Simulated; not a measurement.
Runs of the program on Mn3Si. Symmetry: Fm-3m, No. 225, cubic system. The conventional cell has a = 5.722 Å, b = 5.722 Å, c = 5.722 Å, α = 90.00°, β = 90.00°, γ = 90.00°. Around Mn (site symmetry -43m) lie 4 Mn at 2.48 Å and 4 Si at 2.48 Å. Mn (site symmetry m-3m) has 8 Mn at 2.48 Å as nearest neighbours. Si (site symmetry m-3m) is surrounded by 8 Mn at 2.48 Å.

```csv
task,level,potentials or basis,cutoff (eV),basis error allowed,pressure (GPa),moment (μB)
band structure,r2SCAN,"all-electron LAPW, scalar-relativistic",282,0.002 eV/atom,-4.7,(a)
band structure,PBEsol,"all-electron LAPW, non-relativistic",282,0.002 eV/atom,-13.6,1.01
band structure,LDA,"all-electron LAPW, scalar-relativistic",282,0.002 eV/atom,-23.3,(b)
band structure,PBEsol,"all-electron LAPW, inner shells corrected to Dirac's equation",282,0.002 eV/atom,-15.9,1.01
single point,PBEsol,"all-electron LAPW, scalar-relativistic",305,0.001 eV/atom,-15.9,1.01
band structure,PBEsol,"all-electron LAPW, scalar-relativistic",282,0.002 eV/atom,-15.9,1.01
band structure,PBEsol,all-electron PAW datasets made for the crystal,320,-,-15.9,1.01
```

Alike in all rows: spin collinear, ferromagnetic start; cell as given; k mesh 8 × 8 × 8; smearing fermi-dirac 0.05 eV.

Problem. Estimate the missing entries.

Solution. (a) 1.00; (b) 1.04.

Caveats: so large a pressure means that the cell lies far from this level's equilibrium, or that cutoff or potentials fall short (some runs).

Not every run made on this cell is shown here.

Wall time of the runs with 4 atoms in the input: PBEsol single point, 16 s; PBEsol band structure (4 runs), 21 to 29 s each; LDA band structure, 27 s; r2SCAN band structure, 6.1 min. They ran on 4 threads of Arm Neoverse V1 or Intel Xeon 6975P-C (Granite Rapids). This isn't a like-for-like benchmark. The hosts were shared with other jobs. The program was a development build.
